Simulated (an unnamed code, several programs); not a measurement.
A 3-atom cell of CaO2 (I4/mmm) from a materials database, relaxed with PBE in the unnamed code (plane waves, PAW): it is tetragonal, I4/mmm (No. 139); a = 3.280 Å, c = 7.136 Å in the conventional setting, 12.79 Å³ an atom. Ca is surrounded by 10 O at 2.44–2.81 Å; O is surrounded by 1 O at 1.51 Å and 5 Ca at 2.44–2.81 Å. The cell was then scaled with its shape and fractional coordinates held, which makes it stiffer than a relaxed compression. The values are computed, spin-unpolarised, and not measurements.

```csv
V (Å³/atom),E (meV/atom)
12.025,15.76
12.409,3.75
12.792,0.00
13.560,12.74
```

(1) Pass a cubic E = c₀ + c₁u + c₂u² + c₃u³, with u = V − 12.697 Å³, through these points.

(2) Where is the minimum, and what bulk modulus follows?

(3) Predict the energy and the pressure at the withheld volume, 13.176 Å³.

Results:

(1) c₀ = 0.22, c₁ = -4.724, c₂ = 25.142, c₃ = -3.3177 (meV and Å³).

(2) dE/du = 0 at u = +0.096, so V₀ = 12.79 Å³. B = V₀ d²E/dV² = 12.79 × (2c₂ + 6c₃u) = 12.79 × 48.377 = 619 meV/Å³, and 1 meV/Å³ is 0.16022 GPa: 99 GPa. A third-order Birch-Murnaghan fit to all five points gives 12.79 Å³ and 98 GPa.

(3) With u = +0.479: E ≈ 3.36 meV and P = −dE/dV ≈ -2.74 GPa. The run gives 3.35 meV and, from its stress, -2.72 GPa.

Time and hardware: 5 of the runs behind this (PBE single point; inputs of 3 atoms) took 2 to 2.9 s of wall time each (median 2.1 s), on 2 threads of Arm Neoverse V1. Launch command: `dft run input.yaml --threads 2 --pin off --max-ram 2764MiB --backend cpu --events-out ev --progress --plain --runs-dir out`. The hosts were shared, so the times are rough. The unnamed code was a development build.
